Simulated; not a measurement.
## Settings compared: Ce₂MnN₃

The command:

```bash
dft run input.yaml --threads 1 --pin off --max-ram 2560MiB --backend cpu --events-out ev --progress --plain --runs-dir out
```

Input:

```yaml
crystal:
  lattice:
    - [0.0, 3.433803, 0.0]
    - [3.738295, 0.0, 0.0]
    - [1.869147, 1.716902, -6.210703]
  atoms:
    - { symbol: Ce, position: [0.35332, 0.35332, 0.29336] }
    - { symbol: Ce, position: [0.64668, 0.64668, 0.70664] }
    - { symbol: Mn, position: [0.0, 0.0, 0.0] }
    - { symbol: "N", position: [0.0, 0.5, 0.0] }
    - { symbol: "N", position: [0.1638, 0.1638, 0.6724] }
    - { symbol: "N", position: [0.8362, 0.8362, 0.3276] }
  symmetry: { tolerance: 0.0003 }
kpoints:
  mp_grid: { grid: [5, 5, 5], shift: [0, 0, 0] }
magnetization:
  spin_polarized: false
scf:
  occupations: { method: fermi_dirac }
hamiltonian:
  pseudopotentials: { kind: paw }
  xc: r2scan
basis:
  ecutwfc: 500
output:
  forces: true
  stress: true
  eigenvalues: true
```

Origin of the cell: a database entry, scaled a little.

The smearing width isn't typed, so it takes its default of 0.1 eV.

Output of this run (shortened):

```
band count auto-derived: 46 (N_el = 54.0; filled up to band 27; 33 by the electrons, moments and atoms)
Pseudopotentials: kind: paw
Pseudopotential: Ce, paw, valence charge 12, recommended cutoff 500 eV (meta_gga), Ce.paw
Pseudopotential: Mn, paw, valence charge 15, recommended cutoff 500 eV (meta_gga), Mn.paw
Pseudopotential: N, paw, valence charge 5, recommended cutoff 500 eV (meta_gga), N.paw
Functional definition: r2SCAN
  exchange = r2scan_x(k0 = k0, k1 = k1, a1 = a1)
  correlation = r2scan_c
Crystal: 6 atoms, lattice volume = 79.724 Å³
Basis set: ecut = 500 eV, 2039 PW (Γ), exchange–correlation on 108×120×200 points (64 copies of the dense FFT grid, shifted against one another)
Bands: 46, of which v1, the nominal top of the filled ones, is band 27 counted from 1 (26 counted from 0)
[… 12 lines left out …]
Initial density: superposition of atomic densities (chi_scale 0.1, normalization cell, long waves kept (reshape's long-wave potential 0.01 eV rms))
Functional: x = r2scan, c = r2scan; τ floored in thin density (d = 2e-4 eV/Å³)
SCF iter   1: F=—  HF=-18255.926581 eV  Δρ=2.16e-1  dr2=3.34e1  dr2_τ=7.54e-1  defer=65
SCF iter   2: F=—  HF=-18248.552057 eV  Δρ=1.97e-1  dr2=2.58e1  dr2_τ=8.63e-1  defer=252
SCF iter   3: F=—  HF=-18247.604675 eV  Δρ=1.20e-1  dr2=1.26e1  dr2_τ=4.11e-1
SCF iter   4: F=—  HF=-18245.789759 eV  Δρ=4.30e-2  dr2=1.53e0  dr2_τ=8.27e-2  defer=64
SCF iter   5: F=—  HF=-18245.954546 eV  Δρ=1.45e-2  dr2=1.91e-1  dr2_τ=1.28e-2  defer=58
[… 7 lines left out …]
SCF iter  13: F=—  HF=-18245.793492 eV  Δρ=1.10e-4  dr2=1.17e-5  dr2_τ=2.62e-7
SCF iter  14: F=—  HF=-18245.793486 eV  Δρ=2.10e-4  dr2=4.50e-5  dr2_τ=6.35e-7  recentre
SCF iter  15: F=—  HF=-18245.793484 eV  Δρ=1.33e-5  dr2=1.73e-7  dr2_τ=1.20e-8
SCF iter  16: F=—  HF=-18245.793484 eV  Δρ=8.27e-6  dr2=9.61e-8  dr2_τ=1.79e-9
SCF iter  17: F=-18245.793483 eV  HF=-18245.793484 eV  Δρ=2.77e-6  dr2=1.33e-8  dr2_τ=4.64e-10
SCF 1 converged in 17 iterations: F = -18245.793483 eV  dr2 = 1.33e-8
SCF converged after 17 iterations
Free energy (F): -18245.793483 eV
Harris-Foulkes:  -18245.793484 eV  (|F-HF|=1.12e-8)
Internal energy: -18245.632913 eV  (E = F + TS)
E sigma→0 (E₀):  -18245.713198 eV
Entropy (-TS):   -0.160571 eV (-26.762 meV/atom)
Fermi energy:    15.831216 eV
--- Per-component energies (eV) ---
  E_band       = -124.135290
  E_kinetic    = 1467.371546
  E_local      = -3365.589828  (includes V_loc(G=0)·N_el)
  E_nonlocal   = 251.361492
  E_hartree    = 1359.353837
  E_xc         = -742.935725
  E_vxc        = -992.040105  (∫ρ·V_xc dr)
  E_paw        = -12670.188015  (= ΣΔE_a)
  E_vpaw       = -259.890257  (= ΣTr[D̂ρ^β])
  E_aug_tail   = 0.000051  (compensation charges beyond the density's cutoff)
  E_vtau       = 55.947183  (kinetic-family band-sum trace: ∫τ·v_τ [+ j·A + Jᵃ·Aᵃ] dr)
  E_ewald      = -4544.799287
  E_core_change = -0.206984  (= ΣΔE_core)
  E_smearing   = -0.160571  (= −TS)
  Σ components = -18245.793483   (vs F -18245.793483, Δ=0.00e0)
--- Forces (eV/Å), atoms counted from 1 ---
  atom   1  Ce     0.000000    -0.000000     0.254351
  atom   2  Ce    -0.000000     0.000000    -0.254351
  atom   3  Mn     0.000000     0.000000     0.000000
  atom   4  N      0.000000    -0.000000     0.000000
  atom   5  N      0.000000    -0.000000     0.113026
  atom   6  N     -0.000000     0.000000    -0.113026
  max |Σ_I F_I| component: 0.00e0 eV/Å
--- Stress (GPa, compression-positive) ---
       -8.882801      -0.000000       0.000000
       -0.000000       0.884593       0.000000
        0.000000       0.000000       0.764572
  P = ⅓ Tr σ = -2.4112 GPa (-24.112 kbar)
```

The same input was run again with these changes:

1. `kpoints.mp_grid.shift` [0, 0, 0] → [0.5, 0.5, 0.5]
2. `kpoints.mp_grid.shift` [0, 0, 0] → [0.5, 0.5, 0.5]; `scf.algorithm` default → direct_min
3. `scf.occupations` misspelt as Occupations; `scf.max_iter` default → 60

```json
{"run": "base", "end": "converged", "SCF iterations": "17", "P (GPa)": "-2.41", "max force component (eV/Å)": "0.254", "moment (μB)": "–", "ΔE(σ→0) (meV/atom)": "0"}
{"run": "1", "end": "converged", "SCF iterations": "18", "P (GPa)": "-2.40", "max force component (eV/Å)": "0.159", "moment (μB)": "–", "ΔE(σ→0) (meV/atom)": "-0.66"}
{"run": "2", "end": "converged", "SCF iterations": "14", "P (GPa)": "-2.40", "max force component (eV/Å)": "0.159", "moment (μB)": "–", "ΔE(σ→0) (meV/atom)": "-0.66"}
{"run": "3", "end": "input refused", "SCF iterations": "0", "P (GPa)": "–", "max force component (eV/Å)": "–", "moment (μB)": "–", "ΔE(σ→0) (meV/atom)": "–"}
```

Energies are compared only where functional, datasets, charge and starting cell are the same.

Caveats of the base run: f shells without a U or exact exchange are poorly placed; no spin polarisation, so a magnetic state may lie lower; no spin-orbit coupling, though heavy elements are present; the k mesh is coarse if the cell is a metal.

Run 1: the k mesh keeps only part of the crystal's symmetry.
Run 2: the k mesh keeps only part of the crystal's symmetry.

The base run ran for 24 s on 1 thread of Intel(R) Xeon(R) 6975P-C (Granite Rapids), with other jobs on the host, peak memory 0.65 GiB, from the program's own first density.
